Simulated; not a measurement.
# PIr2 (Fm-3m): equation of state

Aim: energy against volume of PIr2 in PBEsol, for its equilibrium volume and stiffness.

Program: an electronic-structure code. These are calculated values, not measurements. Logs are shortened: lines on timing, memory, paths and dates and some standing lists are left out, and cuts for length are marked.

**1. The crystal as given**

The structure is cubic, space group Fm-3m (No. 225). Conventional cell: a = 5.535 Å, b = 5.535 Å, c = 5.535 Å, α = 90.00°, β = 90.00°, γ = 90.00°. Ir (site symmetry -43m) is surrounded by 4 P at 2.40 Å. P (site symmetry m-3m) has 8 Ir at 2.40 Å as nearest neighbours.

**2. Single point, PBEsol, 13.28 Å³/atom (volume scaled by 0.94)**

input.yaml

```yaml
crystal:
  lattice:
    - [0.0, 2.7110045559, 2.7110045559]
    - [2.7110045559, 0.0, 2.7110045559]
    - [2.7110045559, 2.7110045559, 0.0]
  atoms:
    - { symbol: Ir, position: [0.75, 0.75, 0.75] }
    - { symbol: Ir, position: [0.25, 0.25, 0.25] }
    - { symbol: P, position: [0.0, 0.0, 0.0] }
hamiltonian:
  xc: pbesol
  pseudopotentials: { kind: paw }
kpoints:
  mp_grid: { grid: [8, 8, 8] }
scf:
  occupations: { method: fermi_dirac, width: 0.05 }
output:
  forces: true
  stress: true
  eigenvalues: true
```

Potentials or basis: built-in PAW.

The run is started by

```sh
dft run input.yaml --threads 2 --pin off --max-ram 5632MiB --backend cpu --events-out ev --progress --plain --runs-dir out
```

What it wrote:

```text
Warning: RAYON_NUM_THREADS=2 ignored (pool sized by the plan → 2); use --threads N
Engine: dft, aarch64-unknown-linux-gnu
Pseudopotentials: kind: paw
Pseudopotential: Ir, paw, valence charge 17, recommended cutoff 420 eV (normal), Ir.paw
Pseudopotential: P, paw, valence charge 5, recommended cutoff 420 eV (normal), P.paw
Functional definition: PBEsol
  exchange = pbesol_x
  correlation = pbesol_c
Crystal: 3 atoms, lattice volume = 39.849 Å³
Basis set: ecut = 420 eV, 749 PW (Γ), exchange–correlation on 54×54×54 points (8 copies of the dense FFT grid, shifted against one another)
Bands: 24, of which v1, the nominal top of the filled ones, is band 20 counted from 1 (19 counted from 0)
Symmetry: 48 space group operations
Space group: Fm-3m (ITA 225), of the structure as read, at distance tolerance 3.4e-5 Å
k-points: 29 of 512
Non-local potential: Ir, projectors of the file, l = 0: 3, l = 1: 2, l = 2: 2, l = 3: 1
Non-local potential: P, projectors of the file, l = 0: 2, l = 1: 2, l = 2: 2
PAW form: soft (Blöchl's): semilocal exchange-correlation on the pseudo side does not see the compensation charge
PAW frozen core: Ir, regenerated for the run's functional, and the local potential with it (the file was generated under x = pbe(κ = 0.804, μ = 0.2195149727645171), c = pbe(β = 0.06672455060314922))
PAW frozen core: P, regenerated for the run's functional, and the local potential with it (the file was generated under x = pbe(κ = 0.804, μ = 0.2195149727645171), c = pbe(β = 0.06672455060314922))
PAW one-centre angular grid: Ir, 590 points (default); XC on 64 Gauss nodes
PAW one-centre angular grid: P, 110 points (default); XC on 64 Gauss nodes
Initial density: superposition of atomic densities (neutral atoms: chi_scale 0, normalization atom), corrected by the library's trained network
Initial wavefunctions: pseudopotential atomic-orbital guess
Functional: x = pbesol(κ = 0.804, μ = 0.12345679012345678), c = pbesol(β = 0.046)
SCF iter   1: F=—  HF=-24339.268580 eV  |F-HF|=—  |Δ(HF+E_count)|=         —  Δρ=4.49e-3  dr2=3.47e-3  ethr=1.77e-3  ⟨swp⟩=6.0  Hψ=3039  notcnv=0
preconditioner: auto → Kerker (q_TF=auto, 2.719 Å⁻¹)  [metal: Δε(μ)=0.087 eV  Ē_g=9.210 eV  σ=0.050 eV  W_gap=0.41  n_scr=14 (ndim 8)  ℏωp=28.2 eV  f_vac=0.001  D(μ)=0.51/eV (n_scr^D=0)]
SCF iter   2: F=—  HF=-24339.267930 eV  |F-HF|=—  |Δ(HF+E_count)|=   6.50e-4  Δρ=2.52e-3  dr2=9.76e-4  ethr=8.89e-6  ⟨swp⟩=2.1  Hψ=1244  notcnv=0
SCF iter   3: F=—  HF=-24339.267731 eV  |F-HF|=—  |Δ(HF+E_count)|=   1.98e-4  Δρ=3.16e-4  dr2=5.81e-5  ethr=2.50e-6  ⟨swp⟩=2.3  Hψ=960  notcnv=0
SCF iter   4: F=—  HF=-24339.267718 eV  |F-HF|=—  |Δ(HF+E_count)|=   1.29e-5  Δρ=1.48e-4  dr2=1.05e-5  ethr=1.49e-7  ⟨swp⟩=1.9  Hψ=835  notcnv=0
iter 5 did not close the SCF: its close was put off for the readings that it lacked (scf_convergence_deferred on its scf_iter line)
SCF iter   5: F=-24339.267715 eV  HF=-24339.267715 eV  |F-HF|=3.46e-8  |Δ(HF+E_count)|=   3.50e-6  Δρ=1.91e-5  dr2=8.59e-8  ethr=2.69e-8  ⟨swp⟩=2.0  Hψ=987  notcnv=0
SCF iter   6: F=-24339.267715 eV  HF=-24339.267715 eV  |F-HF|=2.65e-9  |Δ(HF+E_count)|=   5.25e-9  Δρ=3.96e-6  dr2=5.84e-9  ethr=2.20e-10  ⟨swp⟩=3.2  Hψ=2610  notcnv=0
SCF 1 converged in 6 iterations: F = -24339.267715 eV  dr2 = 5.84e-9
SCF converged after 6 iterations
Free energy (F): -24339.267715 eV
Harris-Foulkes:  -24339.267715 eV  (|F-HF|=2.65e-9)
Internal energy: -24339.262791 eV  (E = F + TS)
E sigma→0 (E₀):  -24339.265253 eV
Entropy (-TS):   -0.004924 eV (-1.641 meV/atom)
Fermi energy:    22.264301 eV
--- Per-component energies (eV) ---
  E_band       = -209.378252
  E_kinetic    = 1338.527458
  E_local      = -2733.950642  (includes V_loc(G=0)·N_el)
  E_nonlocal   = 184.683828
  E_hartree    = 1075.012695
  E_xc         = -601.151499
  E_vxc        = -669.508267  (∫ρ·V_xc dr)
  E_paw        = -18733.335004  (= ΣΔE_a)
  E_vpaw       = -479.158133  (= ΣTr[D̂ρ^β])
  E_aug_tail   = 0.000116  (compensation charges beyond the density's cutoff)
  E_ewald      = -4869.626409
  E_core_change = 0.576666  (= ΣΔE_core)
  E_smearing   = -0.004924  (= −TS)
  E_closure    = -0.000000  (closes the sum)
  Σ components = -24339.267715   (vs F -24339.267715, Δ=0.00e0)
--- Forces (eV/Å), atoms counted from 1 ---
  atom   1  Ir     0.00000000     0.00000000    -0.00000000
  atom   2  Ir    -0.00000000     0.00000000    -0.00000000
  atom   3  P     -0.00000000     0.00000000    -0.00000000
  max |Σ_I F_I| component: 3.70e-17 eV/Å
--- Stress (GPa, compression-positive) ---
       21.521998      -0.000000      -0.000000
        0.000000      21.521998      -0.000000
       -0.000000      -0.000000      21.521998
  P = ⅓ Tr σ = 21.5220 GPa (215.220 kbar)
--- Band table (eV; the first three rows and the last of 29) ---
  k-point 0: bands = ["-70.0862", "-70.0162", "-27.1893", "-27.1893", "-27.1893", "-26.8357", "-26.8357", "-26.8357", "7.1762", "14.0435", "14.0435", "14.0435", "15.7148", "15.7148", "21.6682", "21.6682", "21.6682", "22.7638", "24.0869", "24.0869", "26.9937", "26.9937", "26.9937", "27.3719"]
  k-point 1: bands = ["-70.0835", "-70.0189", "-27.1784", "-27.1767", "-27.1767", "-26.8523", "-26.8499", "-26.8499", "7.3943", "13.9765", "14.1900", "14.1900", "15.9062", "15.9062", "21.2090", "21.3663", "21.3663", "23.2240", "23.2240", "23.3040", "25.3962", "26.8864", "26.8864", "27.7129"]
  k-point 2: bands = ["-70.0759", "-70.0265", "-27.1464", "-27.1402", "-27.1402", "-26.8979", "-26.8902", "-26.8902", "7.9696", "13.8916", "14.5924", "14.5924", "16.4705", "16.4705", "20.2147", "20.5473", "20.5473", "21.7486", "21.7486", "22.7032", "24.6887", "26.9451", "26.9451", "28.3834"]
  k-point 28: bands = ["-70.0511", "-70.0511", "-27.2758", "-27.2672", "-27.0217", "-27.0217", "-26.7773", "-26.7728", "9.4025", "14.1893", "14.1893", "16.1429", "17.5303", "17.5303", "17.8579", "19.4408", "19.4408", "20.2855", "20.7184", "21.1509", "24.2906", "24.2906", "30.0098", "30.0098"]
```

It took 1.3 s on 2 threads of Arm Neoverse V2, shared host; peak memory 0.3 GiB.

Results:

* Free energy: -24339.2677 eV
* Pressure: 21.5 GPa
* Band gap on the k mesh: none (metal or under the smearing width)

Caveat: the PAW data sets come from PBE, with cores solved anew for the run's functional, which leaves a small shift of forces and pressure.

**3. Single point, PBEsol, 13.57 Å³/atom (volume scaled by 0.96)**

Changes to input.yaml since step 2:

```diff
@@ -2,5 +2,5 @@
   lattice:
-    - [0.0, 2.7110045559, 2.7110045559]
-    - [2.7110045559, 0.0, 2.7110045559]
-    - [2.7110045559, 2.7110045559, 0.0]
+    - [0.0, 2.7300967663, 2.7300967663]
+    - [2.7300967663, 0.0, 2.7300967663]
+    - [2.7300967663, 2.7300967663, 0.0]
   atoms:
```

Potentials or basis: built-in PAW.

The run is started by

```sh
dft run input.yaml --threads 2 --pin off --max-ram 5632MiB --backend cpu --events-out ev --progress --plain --runs-dir out
```

What it wrote:

```text
Warning: RAYON_NUM_THREADS=2 ignored (pool sized by the plan → 2); use --threads N
[... 7 set-up lines as earlier in the session ...]
Crystal: 3 atoms, lattice volume = 40.697 Å³
Basis set: ecut = 420 eV, 821 PW (Γ), exchange–correlation on 54×54×54 points (8 copies of the dense FFT grid, shifted against one another)
Bands: 24, of which v1, the nominal top of the filled ones, is band 20 counted from 1 (19 counted from 0)
[... 2 set-up lines as earlier in the session ...]
k-points: 29 of 512
[... 7 set-up lines as earlier in the session ...]
[... 18 lines left out ...]
Fermi energy:    21.684520 eV
--- Per-component energies (eV) ---
  E_band       = -228.396438
  E_kinetic    = 1335.630435
  E_local      = -2780.976699  (includes V_loc(G=0)·N_el)
  E_nonlocal   = 184.379985
  E_hartree    = 1089.762066
  E_xc         = -600.094472
  E_vxc        = -668.125717  (∫ρ·V_xc dr)
  E_paw        = -18733.060616  (= ΣΔE_a)
  E_vpaw       = -478.832002  (= ΣTr[D̂ρ^β])
  E_aug_tail   = 0.000123  (compensation charges beyond the density's cutoff)
  E_ewald      = -4835.571963
  E_core_change = 0.576666  (= ΣΔE_core)
  E_smearing   = -0.005157  (= −TS)
  E_closure    = -0.000000  (closes the sum)
  Σ components = -24339.359633   (vs F -24339.359633, Δ=0.00e0)
--- Forces (eV/Å), atoms counted from 1 ---
  atom   1  Ir     0.00000000    -0.00000000    -0.00000000
  atom   2  Ir     0.00000000     0.00000000     0.00000000
  atom   3  P     -0.00000000     0.00000000     0.00000000
  max |Σ_I F_I| component: 3.70e-17 eV/Å
--- Stress (GPa, compression-positive) ---
       13.378574       0.000000       0.000000
       -0.000000      13.378574      -0.000000
       -0.000000      -0.000000      13.378574
  P = ⅓ Tr σ = 13.3786 GPa (133.786 kbar)
--- Band table (eV; the first three rows and the last of 29) ---
  k-point 0: bands = ["-70.6152", "-70.5520", "-27.6967", "-27.6967", "-27.6967", "-27.3681", "-27.3681", "-27.3681", "6.7974", "13.6729", "13.6729", "13.6729", "15.3331", "15.3331", "21.1035", "21.1035", "21.1035", "22.1437", "23.4361", "23.4361", "26.3091", "26.3091", "26.3091", "26.7331"]
  k-point 1: bands = ["-70.6128", "-70.5544", "-27.6864", "-27.6848", "-27.6848", "-27.3834", "-27.3813", "-27.3813", "7.0090", "13.6010", "13.8145", "13.8145", "15.5191", "15.5191", "20.6592", "20.8125", "20.8125", "22.6094", "22.6094", "22.6702", "24.7562", "26.1963", "26.1963", "27.0503"]
  k-point 2: bands = ["-70.6059", "-70.5612", "-27.6565", "-27.6509", "-27.6509", "-27.4255", "-27.4186", "-27.4186", "7.5670", "13.5016", "14.2028", "14.2028", "16.0674", "16.0674", "19.6952", "20.0213", "20.0213", "21.1836", "21.1836", "22.1170", "24.0145", "26.2425", "26.2425", "27.7219"]
  k-point 28: bands = ["-70.5835", "-70.5835", "-27.7758", "-27.7681", "-27.5405", "-27.5405", "-27.3142", "-27.3102", "8.9655", "13.7712", "13.7712", "15.7359", "17.0829", "17.0829", "17.3794", "18.9513", "18.9513", "19.7723", "20.1877", "20.6041", "23.6396", "23.6396", "29.2903", "29.2903"]
```

It took 0.79 s on 2 threads of Arm Neoverse V2, shared host; peak memory 0.31 GiB.

What came out:

| Property | Result |
| --- | --- |
| Free energy | -24339.3596 eV |
| Pressure | 13.4 GPa |
| Band gap on the k mesh | none (metal or under the smearing width) |

Caveat: the PAW data sets come from PBE, with cores solved anew for the run's functional, which leaves a small shift of forces and pressure.

**4. Single point, PBEsol, 13.85 Å³/atom (volume scaled by 0.98)**

Changes to input.yaml since step 3:

```diff
@@ -2,5 +2,5 @@
   lattice:
-    - [0.0, 2.7300967663, 2.7300967663]
-    - [2.7300967663, 0.0, 2.7300967663]
-    - [2.7300967663, 2.7300967663, 0.0]
+    - [0.0, 2.7489256148, 2.7489256148]
+    - [2.7489256148, 0.0, 2.7489256148]
+    - [2.7489256148, 2.7489256148, 0.0]
   atoms:
```

The run is started by

```sh
dft run input.yaml --threads 2 --pin off --max-ram 5632MiB --backend cpu --events-out ev --progress --plain --runs-dir out
```

Run time: 0.8 s. Hardware: 2 threads of Arm Neoverse V2, shared host; peak memory 0.31 GiB.

The run converged. Its results:

```
Free energy            : -24339.4109 eV
Pressure               : 6.1 GPa
Band gap on the k mesh : none (metal or under the smearing width)
```

Caveat: the PAW data sets come from PBE, with cores solved anew for the run's functional, which leaves a small shift of forces and pressure.

**5. Single point, PBEsol, 14.13 Å³/atom**

Changes to input.yaml since step 4:

```diff
@@ -2,5 +2,5 @@
   lattice:
-    - [0.0, 2.7489256148, 2.7489256148]
-    - [2.7489256148, 0.0, 2.7489256148]
-    - [2.7489256148, 2.7489256148, 0.0]
+    - [0.0, 2.7675, 2.7675]
+    - [2.7675, 0.0, 2.7675]
+    - [2.7675, 2.7675, 0.0]
   atoms:
```

The run is started by

```sh
dft run input.yaml --threads 2 --pin off --max-ram 5632MiB --backend cpu --events-out ev --progress --plain --runs-dir out
```

It took 0.84 s on 2 threads of Arm Neoverse V2, shared host; peak memory 0.31 GiB.

Results (log left out):

```
Free energy            : -24339.4260 eV
Pressure               : -0.3 GPa
Band gap on the k mesh : none (metal or under the smearing width)
```

Caveat: the PAW data sets come from PBE, with cores solved anew for the run's functional, which leaves a small shift of forces and pressure.

**6. Single point, PBEsol, 14.41 Å³/atom (volume scaled by 1.02)**

Changes to input.yaml since step 5:

```diff
@@ -2,5 +2,5 @@
   lattice:
-    - [0.0, 2.7675, 2.7675]
-    - [2.7675, 0.0, 2.7675]
-    - [2.7675, 2.7675, 0.0]
+    - [0.0, 2.7858283487, 2.7858283487]
+    - [2.7858283487, 0.0, 2.7858283487]
+    - [2.7858283487, 2.7858283487, 0.0]
   atoms:
```

Potentials or basis: built-in PAW.

The run is started by

```sh
dft run input.yaml --threads 2 --pin off --max-ram 5632MiB --backend cpu --events-out ev --progress --plain --runs-dir out
```

Wall time 0.83 s (2 threads of Arm Neoverse V2, shared host); peak memory 0.31 GiB.

It converged, with:

```yaml
Free_energy: -24339.4090 eV
Pressure: -6.0 GPa
Band_gap_on_the_k_mesh: none (metal or under the smearing width)
```

Caveat: the PAW data sets come from PBE, with cores solved anew for the run's functional, which leaves a small shift of forces and pressure.

**7. Single point, PBEsol, 14.70 Å³/atom (volume scaled by 1.04)**

Changes to input.yaml since step 6:

```diff
@@ -2,5 +2,5 @@
   lattice:
-    - [0.0, 2.7858283487, 2.7858283487]
-    - [2.7858283487, 0.0, 2.7858283487]
-    - [2.7858283487, 2.7858283487, 0.0]
+    - [0.0, 2.8039186501, 2.8039186501]
+    - [2.8039186501, 0.0, 2.8039186501]
+    - [2.8039186501, 2.8039186501, 0.0]
   atoms:
@@ -20 +20,5 @@
   eigenvalues: true
+  write_density: true
+  write_potential: true
+  elf: true
+  volumetric_format: npy
```

The run is started by

```sh
dft run input.yaml --threads 2 --pin off --max-ram 5632MiB --backend cpu --events-out ev --progress --plain --runs-dir out
```

Run time: 1.1 s. Hardware: 2 threads of Arm Neoverse V2, shared host; peak memory 0.32 GiB.

The run converged. Its results:

| Item | Value |
| --- | --- |
| Free energy | -24339.3634 eV |
| Pressure | -11.1 GPa |
| Band gap on the k mesh | none (metal or under the smearing width) |

Caveat: the PAW data sets come from PBE, with cores solved anew for the run's functional, which leaves a small shift of forces and pressure.

**8. Single point, PBEsol, 14.98 Å³/atom (volume scaled by 1.06)**

Changes to input.yaml since step 7:

```diff
@@ -2,5 +2,5 @@
   lattice:
-    - [0.0, 2.8039186501, 2.8039186501]
-    - [2.8039186501, 0.0, 2.8039186501]
-    - [2.8039186501, 2.8039186501, 0.0]
+    - [0.0, 2.8217784861, 2.8217784861]
+    - [2.8217784861, 0.0, 2.8217784861]
+    - [2.8217784861, 2.8217784861, 0.0]
   atoms:
@@ -20,5 +20 @@
   eigenvalues: true
-  write_density: true
-  write_potential: true
-  elf: true
-  volumetric_format: npy
```

The run is started by

```sh
dft run input.yaml --threads 2 --pin off --max-ram 5632MiB --backend cpu --events-out ev --progress --plain --runs-dir out
```

Run time: 0.85 s. Hardware: 2 threads of Arm Neoverse V2, shared host; peak memory 0.31 GiB.

The run converged. Its results:

| Item | Value |
| --- | --- |
| Free energy | -24339.2926 eV |
| Pressure | -15.6 GPa |
| Band gap on the k mesh | none (metal or under the smearing width) |

Caveat: the PAW data sets come from PBE, with cores solved anew for the run's functional, which leaves a small shift of forces and pressure.

**9. Equation of state, PBEsol**

Potentials or basis: built-in PAW.

No new run: the results of the series are fitted here.

What came out:

```yaml
Equilibrium_volume: 14.12 Å³/atom
Bulk_modulus: 304 GPa
Pressure_derivative_of_the_bulk_modulus: 4.9
```

Energy against volume, from the lowest point:
```
volume (Å³/atom)  energy (meV/atom)
          13.283              52.76
          13.566              22.12
          13.848               5.03
          14.131               0.00
          14.414               5.66
          14.696              20.85
          14.979              44.47
```
